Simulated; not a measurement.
Optical constants of In2SbAs

Computed with DFT PBEsol, scalar-relativistic, plane waves, PAW. Settings: 420 eV plane-wave cutoff, Γ-centred 12×12×12 mesh, Fermi-Dirac smearing of 0.15 eV. No spin polarisation.

Equilibrium structure at this level:
```
In Sb As
1.0
     2.22947    1.28719    7.29281
    -2.22947    1.28719    7.29281
     0.00000   -2.57437    7.29281
In Sb As
2 1 1
Direct
  0.99489 0.99489 0.99489
  0.50487 0.50487 0.50487
  0.37577 0.37577 0.37577
  0.87447 0.87447 0.87447
```

In a metal these results depend on the k mesh and the smearing. Spin–orbit coupling is left out, which matters for heavy elements. A semilocal functional can close a gap that the real compound has.

Independent-particle response (no local fields, no excitons) on a 18×18×18 mesh, broadened by 0.1 eV; the Drude term is undamped and its weight carries the smearing above, which sets much of it in a semimetal. The run couldn't bound its error over part or most of this range, so small peaks and near ties are unsure. Light polarised along y. ε₁ lacks the small share of bands above those solved.

Task: Tabulate ε₁ and ε₂ against photon energy.

Result:
```
E (eV)     ε₁     ε₂
   0.3  -1.38   3.83
   0.7  14.57   2.30
   1.1  17.82   5.25
   1.5  17.27  14.21
   1.9  10.37  12.58
   2.3  11.19  10.55
   2.7  10.61  12.52
   3.1  12.04  13.69
   3.5   6.78  23.09
   3.9  -5.48  19.06
   4.3  -5.93  11.31
   4.7  -3.65   8.17
   5.1  -4.96   9.39
   5.5  -5.57   6.27
   5.9  -4.80   4.51
   6.3  -4.04   3.50
   6.7  -3.44   2.85
   7.1  -2.94   2.47
   7.5  -2.67   2.29
   7.9  -2.47   1.71
   8.3  -2.14   1.36
```

Task: Where is the highest local maximum of ε₂ between 0.3 and 9 eV?

Result: At 3.6 eV, where ε₂ = 24.0.

Cost: 1 run of about 21 core-minutes, on Intel Xeon 6975P-C (Granite Rapids) (shared hosts).